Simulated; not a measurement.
# FeNi as a strained film

Computed with DFT PBEsol, scalar-relativistic, plane waves, PAW. (420 eV cutoff, 16×16×12 k-mesh, Gaussian smearing of 0.10 eV, collinear spin)

Starting point, cell and atoms relaxed:

```
Fe Ni
1.0
     2.46814    0.00000    0.00000
     0.00000    2.46814    0.00000
     0.00000    0.00000    3.53293
Fe Ni
1 1
Direct
  0.00000 0.00000 0.00000
  0.50000 0.50000 0.50000
```

The a-b plane is strained alike in both directions, as on a substrate, while c and the atoms relax within the symmetry that the strain leaves. Stress is positive in compression; energies are free energies at the smearing used, per atom. In a metal the modulus and the response of c depend on the k mesh and the smearing, and in simple metals such as Al they can be off by tens of per cent.

```
strain (%) c (Å)  σ in plane (GPa)  ΔE (meV/atom)
      -3.0  3.6330             10.46          19.60
      -2.0  3.5992              6.52           8.28
      -1.0  3.5658              3.01           1.94
      +0.0  3.5329              0.00           0.00
      +1.0  3.4997             -2.69           1.81
      +2.0  3.4653             -5.30           7.22
      +3.0  3.4285             -7.40          15.81
```

Get the biaxial modulus twice, from the stresses and from the energies of the innermost pair.

From stress: M = −Δσ/Δε = (3.01 − (-2.69)) / 0.020 = 285 GPa. Two in-plane directions each store σε/2, so the energy density is Mε²: M = (mean ΔE)/(V ε²) = 1.88 meV / (10.761 Å³ × 0.010²) × 0.16022 GPa Å³/meV = 280 GPa. The two agree.

How well does Mε², with M from the stresses, predict the outermost points?

17.2 meV predicted against 19.6 computed at -3.0 %; 17.2 meV predicted against 15.8 computed at +3.0 %. Compression costs more than stretching, the usual sign of bonds that stiffen as they shorten.

How does c respond, and up to what thickness can a film with 1 % or 2 % misfit stay coherent on a thick substrate?

c answers with ε_c = −0.94 ε. In an isotropic solid that ratio is 2ν/(1 − ν), so ν = r/(2 + r) = 0.32. A film of thickness h stores Mε²h per area, 28.5 mJ/m² per nm at 1 %. The Matthews–Blakeslee balance for pure edge misfit dislocations, h = b/(8πf(1 + ν)) × (ln(h/b) + 1), with b taken as the in-plane vector a = 2.47 Å, solved by iteration, gives 2.5 nm at f = 1 % and 0.8 nm at 2 %. This is an isotropic estimate in which the moduli cancel; the real Burgers vector, glide system, anisotropy and slow kinetics can shift it by a factor of a few, mostly upward.

Wall times with 2 atoms in the input, where recorded: PBEsol single point, 29 s; PBEsol cell relaxation (6 runs), 44 to 79 s each. They ran on one thread (processor not recorded). Launch command: `dft run input.yaml --threads 1 --pin off --max-ram 1331MiB --backend cpu --events-out ev --progress --plain --runs-dir out`. This isn't a like-for-like benchmark. The program was a development build.
